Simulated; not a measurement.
GaGeTe:

```
Te Ge Ga
1.0
     2.03608    1.17553   12.00491
    -2.03608    1.17553   12.00491
     0.00000   -2.35107   12.00491
Te Ge Ga
2 2 2
Direct
  0.88637 0.88637 0.88637
  0.11363 0.11363 0.11363
  0.67776 0.67776 0.67776
  0.32224 0.32224 0.32224
  0.74541 0.74541 0.74541
  0.25459 0.25459 0.25459
```

The cell is a database's computed one.

Base run:

- Program: an electronic-structure code
- Functional: r2SCAN
- Potentials or basis: all-electron LAPW, scalar-relativistic
- Cutoff: 299 eV (chosen from the basis error)
- Basis error allowed: 0.002 eV/atom
- k mesh: 8 × 8 × 8
- Occupations: fermi-dirac, width 0.05 eV
- Spin: no spin polarisation

Its results: band gap on the k mesh 0.60 eV, direct; pressure -0.1 GPa; largest force 0.012 eV/Å.

Question: The run is repeated on the same cell with these changes: functional from r2SCAN to LDA. What comes out?

Answer: Band gap on the k mesh 0.11 eV, direct; pressure -2.1 GPa; largest force 0.130 eV/Å.

r2SCAN gives the wider gap, since meta-GGAs in the generalised Kohn-Sham scheme recover part of the derivative discontinuity.

Caveats: spin-orbit coupling is left out, which moves the levels of the heavy elements.

A k mesh can miss the band edges.

Wall time of the runs with 6 atoms in the input: LDA band structure, 21 s; r2SCAN band structure, 23 s. They ran on 4 threads of AMD EPYC 9R45 (Zen 5). Launch command: `dft run input.yaml --threads 4 --pin off --max-ram 12288MiB --backend cpu --events-out ev --progress --plain --runs-dir out`. This isn't a like-for-like benchmark. The hosts were shared, and the program was a development build.
